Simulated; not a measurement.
# In: the effect of functional

The system is In.

```
In
1.0
    -1.63624    1.63624    2.49008
     1.63624   -1.63624    2.49008
     1.63624    1.63624   -2.49008
In
1
Direct
  0.00000 0.00000 0.00000
```

The cell isn't the ideal one: volume scaled by 1.02.

Alike in all runs:

| Item | Value |
| --- | --- |
| Program | unnamed code |
| Task | single point |
| Potentials or basis | all-electron LAPW, scalar-relativistic |
| Cutoff | 176 eV (chosen from the basis error) |
| Basis error allowed | 0.001 eV/atom |
| k mesh | 11 × 11 × 11 |
| Occupations | fermi-dirac, width 0.05 eV |
| Spin | no spin polarisation |

| functional | pressure (GPa) |
| --- | --- |
| LDA | ? |
| PBEsol | -1.7 |
| r2SCAN | -0.6 |

Q: What does the run with functional LDA give?

A: Pressure -3.2 GPa.

Cost: 3 timed runs behind this took 5.9 to 7.4 s of wall time each, on one thread of Intel Xeon Platinum 8488C (Sapphire Rapids). The hosts were shared, so the times are rough. The program was a development build.
